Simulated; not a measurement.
Level of theory: DFT PBE, scalar-relativistic, plane waves, PAW. All cells share a 420 eV cutoff and Γ-centred k meshes spaced at most about 0.3 Å⁻¹ (about 0.25 or finer for metals, 2π included). Spin is collinear.

These are static total energies at zero pressure.

Compare these two cells of GaFe3, each relaxed at this level.

A. (parallel moments up to 2.3 μB, small opposite ones on other atoms)

```cif
data_structure
_symmetry_space_group_name_H-M 'P6_3/mmc'
_symmetry_Int_Tables_number 194
_cell_length_a 5.1763
_cell_length_b 5.1763
_cell_length_c 4.1881
_cell_angle_alpha 90.000
_cell_angle_beta 90.000
_cell_angle_gamma 120.000
_cell_volume 97.18
loop_
_atom_site_label
_atom_site_type_symbol
_atom_site_symmetry_multiplicity
_atom_site_Wyckoff_symbol
_atom_site_fract_x
_atom_site_fract_y
_atom_site_fract_z
_atom_site_occupancy
Ga1 Ga 2 d 0.33333 0.66667 0.75000 1
Fe1 Fe 6 h 0.84024 0.15976 0.75000 1
```

B. (parallel moments up to 2.1 μB)

```cif
data_structure
_symmetry_space_group_name_H-M 'Fm-3m'
_symmetry_Int_Tables_number 225
_cell_length_a 5.7583
_cell_length_b 5.7583
_cell_length_c 5.7583
_cell_angle_alpha 90.000
_cell_angle_beta 90.000
_cell_angle_gamma 90.000
_cell_volume 190.94
loop_
_atom_site_label
_atom_site_type_symbol
_atom_site_symmetry_multiplicity
_atom_site_Wyckoff_symbol
_atom_site_fract_x
_atom_site_fract_y
_atom_site_fract_z
_atom_site_occupancy
Ga1 Ga 4 a 0.00000 0.00000 0.00000 1
Fe1 Fe 4 b 0.50000 0.00000 0.00000 1
Fe2 Fe 8 c 0.25000 0.25000 0.75000 1
```

Question: Which is lower in energy, and by how much?

Answer: A is lower, by 25 meV/atom. A has the Ni3Sn (D0_19) type, space group P6_3/mmc (No. 194), 12.1 Å³/atom and no gap on its mesh; B has the BiF3 (D0_3) type, space group Fm-3m (No. 225), 11.9 Å³/atom and no gap. Counting all near atoms (those within 1.25 times the shortest distance at each site; a plus sign parts nearer from farther groups), A has Ga 12, Fe 12 and B has Ga 8+6, Fe 8+6. In A, Ga is surrounded by 12 Fe at 2.59–2.61 Å; around Fe lie 6 Fe at 2.48–2.54 Å, 4 Ga at 2.59–2.61 Å and 2 Fe at 2.70 Å. In B, around Ga lie 8 Fe at 2.49 Å and 6 Fe at 2.88 Å; Fe on a site of symmetry m-3m is surrounded by 8 Fe at 2.49 Å and 6 Ga at 2.88 Å; Fe on a site of symmetry -43m is surrounded by 4 Fe at 2.49 Å, 4 Ga at 2.49 Å and 6 Fe at 2.88 Å. Origin: A and B, each reached from a Materials Project cell. The lowest form computed isn't among them: it has the Cu3Au (L1_2) type, space group Pm-3m (No. 221), 12.2 Å³/atom, is reached from a cell as deposited in COD and lies 14 meV/atom below the best shown.

For metals, differences of a few meV/atom aren't resolved. The magnetic state reached may not be the lowest. Some types were kept out of the candidates beforehand, so the set may lack a known form.
